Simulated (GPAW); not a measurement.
# Ba3PbO: relaxation of cell and atoms with PBEsol

Ba3PbO:

```
Pb Ba O
1.0
     5.45900    0.00000    0.00000
     0.00000    5.45900    0.00000
     0.00000    0.00000    5.45900
Pb Ba O
1 3 1
Cartesian
  0.0000 0.0000 0.0000
  2.7295 2.7295 0.0000
  2.7295 0.0000 2.7295
  0.0000 2.7295 2.7295
  2.7295 2.7295 2.7295
```

```
Program             : GPAW 26.7.0
Task                : relaxation of cell and atoms
Functional          : PBEsol
Potentials or basis : PAW data sets generated in the run's folder for this functional
Cutoff              : 800 eV
Basis               : pw
k mesh              : 4 × 4 × 4
Occupations         : fermi-dirac, width 0.05 eV
Spin                : no spin polarisation
Target pressure     : 2 GPa
Maxiter             : 150
Optimizer           : BFGS
Fmax                : 0.02 eV/Å
Max steps           : 60
Target pressure     : 2 GPa
Convergence         : density=1e-05 forces=0.0001
```

```yaml
Relaxed_volume: 30.69 Å³/atom
Relaxed_cell: a = 5.354 Å, b = 5.354 Å, c = 5.354 Å, α = 90.00°, β = 90.00°, γ = 90.00°
Space_group_after_relaxing_to_0.05_Å: Pm-3m (No. 221)
Energy_change_on_relaxing_the_enthalpy_is_what_falls: +8.4 meV/atom
Ionic_steps: 4
Pressure_after_relaxing: 2.0 GPa
Band_gap_on_the_k_mesh: none (metal or under the smearing width)
```

Step by step:
| step | energy change (eV) | largest force (eV/Å) | pressure (GPa) | volume (Å³) |
| --- | --- | --- | --- | --- |
| 1 | 0.0000 | 0.0000 | -0.50 | 162.68 |
| 2 | -0.0017 | 0.0000 | -0.33 | 161.98 |
| 3 | 0.0493 | 0.0000 | 2.16 | 152.90 |
| 4 | 0.0421 | 0.0000 | 1.99 | 153.44 |

Final structure:
```
Pb Ba O
1.0
     5.35360    0.00000    0.00000
     0.00000    5.35360    0.00000
     0.00000    0.00000    5.35360
Pb Ba O
1 3 1
Direct
  0.00000 0.00000 0.00000
  0.50000 0.50000 0.00000
  0.50000 0.00000 0.50000
  0.00000 0.50000 0.50000
  0.50000 0.50000 0.50000
```

Levels at points of the mesh, in eV from the Fermi level:
| k point | band 23 | band 24 | band 25 | band 26 | band 27 | band 28 |
| --- | --- | --- | --- | --- | --- | --- |
| (0.00, 0.00, 0.00) | -0.25 | -0.25 | 0.01 | 0.01 | 0.01 | 0.59 |
| (0.50, 0.00, 0.00) | -2.30 | -0.68 | -0.68 | 0.41 | 1.29 | 2.18 |
| (0.50, 0.50, 0.00) | -1.31 | -1.31 | -1.28 | 1.74 | 1.74 | 2.34 |
| (0.50, 0.50, 0.50) | -0.07 | -0.07 | -0.07 | 0.98 | 0.98 | 0.98 |

Run time: 3.7 min on 1 thread of Arm Neoverse V2 (shared host), peak memory 0.38 GiB.

Caveat: the real-space grid changes only in steps as the cell moves. Spin-orbit coupling is left out, which matters for the levels of Ba, Pb.
